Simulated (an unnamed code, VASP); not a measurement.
One calculation of HfN, two programs

The input INCAR:

```
SYSTEM = HfN
PREC = Accurate
ENCUT = 600
EDIFF = 1E-6
ISMEAR = -1
SIGMA = 0.15
LREAL = .False.
LASPH = .True.
NELM = 60
ALGO = Normal
ISIF = 3
LWAVE = .False.
LCHARG = .False.
GGA = CA
IBRION = 2
NSW = 80
EDIFFG = -0.001
```

KPOINTS

```
Automatic mesh
0
Gamma
  16 16 16
  0 0 0
```

File POSCAR:

```
HfN
1.0
    0.0000000000      2.2340514114      2.2340514114
    2.2340514114      0.0000000000      2.2340514114
    2.2340514114      2.2340514114      0.0000000000
Hf N
1 1
Direct
    0.0000000000      0.0000000000      0.0000000000
    0.5000000000      0.5000000000      0.5000000000
```

Input for the unnamed code:

```yaml
crystal:
  lattice:
    - [0.0, 2.2340514114, 2.2340514114]
    - [2.2340514114, 0.0, 2.2340514114]
    - [2.2340514114, 2.2340514114, 0.0]
  atoms:
    - { symbol: Hf, position: [0.0, 0.0, 0.0] }
    - { symbol: "N", position: [0.5, 0.5, 0.5] }
basis:
  ecutwfc: 420
kpoints:
  mp_grid: { grid: [16, 16, 16] }
hamiltonian:
  xc: lda
scf:
  occupations: { method: fermi_dirac, width: 0.15 }
output:
  forces: true
  stress: true
  eigenvalues: true
relax:
  adjacent_minimum: "off"
  f_tol: 0.001
  max_steps: 60
  cell: { stress_tol: 0.01 }
```

Alike in both runs: task relaxation of cell and atoms; functional LDA; k mesh 16 × 16 × 16; occupations fermi-dirac, width 0.15 eV; no spin polarisation.

|  | VASP | unnamed code |
| --- | --- | --- |
| version | VASP 6.6.1 | unnamed code |
| potentials or method | VASP PAW LDA potentials, release 64 (Hf_pv, N) | scalar-relativistic, plane waves, PAW |
| plane-wave cutoff (eV) | 600 | 420 |
| valence electrons in the cell | 15 | 31 |

```tsv
	VASP	unnamed code	unnamed code less VASP
gap on the k mesh at the Fermi level, each at its own relaxed structure (eV)	none	none	-
relaxed volume (Å³/atom)	11.11	11.15	+0.046
relaxed cell length with the largest relative difference (Å)	3.156	3.160	+0.0043
```

A gap of «none» marks a metal or a gap that the smearing closes. The two sets of potentials don't hold the same shells in valence.

The runs have no spin-orbit coupling, so splittings on Hf are missing. LDA usually gives volumes a few per cent too small. Zero-point motion and thermal expansion aren't in these numbers.

Cost of the runs:

- unnamed code: 9.6 s of wall time on 1 thread of an Intel Xeon Platinum 8488C (Sapphire Rapids), started by `dft run input.yaml --threads 1 --pin off --max-ram 3072MiB --backend cpu --events-out ev --progress --plain --runs-dir out`.

Each run was timed once on a host shared with other jobs, which can slow it. The unnamed code's time covers its whole relaxation, of 4 steps. The unnamed code was a development build.
